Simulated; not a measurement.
# Calculated ¹³⁹La nuclear quadrupole resonance for LaH₃O₃

Cell: a Materials Project structure (computed, not necessarily an observed phase), taken as it stands.

```cif
data_LaH3O3
_symmetry_space_group_name_H-M 'P2_1/m'
_symmetry_Int_Tables_number 11
_cell_length_a 6.5153
_cell_length_b 3.8330
_cell_length_c 6.5324
_cell_angle_alpha 90.000
_cell_angle_beta 119.887
_cell_angle_gamma 90.000
loop_
_atom_site_label
_atom_site_type_symbol
_atom_site_symmetry_multiplicity
_atom_site_Wyckoff_symbol
_atom_site_fract_x
_atom_site_fract_y
_atom_site_fract_z
La La 2 e 0.8333 0.7500 0.1674
H3 H 2 e 0.7742 0.7500 0.6424
H4 H 2 e 0.3635 0.7500 0.2221
H5 H 2 e 0.3593 0.7500 0.6328
O9 O 2 e 0.8900 0.7500 0.8088
O10 O 2 e 0.4174 0.7500 0.1086
O11 O 2 e 0.1921 0.7500 0.5808
```

One atom of each set is listed.

Method: Kohn–Sham DFT, r2SCAN, plane waves and PAW, scalar-relativistic, 500 eV cutoff, Γ-centred 4×6×4 k-points, Fermi–Dirac smearing 0.02 eV.

¹³⁹La: I = 7/2, Q = 206.0 mb (year-2017 value). Static lattice, zero field.

Problem. At which frequencies do the ¹³⁹La NQR lines lie?

Solution. For I = 7/2 and η = 0 the lines are |C_Q|/14 times 1, 2 and 3; η shifts the lowest up most.

```json
{"site": "La", "atoms": "2", "V_zz (10²¹ V/m²)": "-4.86", "C_Q (MHz)": "-24.2", "η": "0.11", "line frequencies (MHz)": "1.80, 3.43, 5.18"}
```

Without spin–orbit coupling (the program notes it for La) the gradients can shift by some per cent, and by up to a factor of two, as the program warns.

The run took 25 s of wall time (25 s of CPU time) and 0.89 GiB at its peak, on 1 thread of Intel Xeon 6975P-C (Granite Rapids) (x86_64; 32 cores open to the job, memory cap 2.5 GiB, no GPU), a shared host with a load of 0.5 a core.
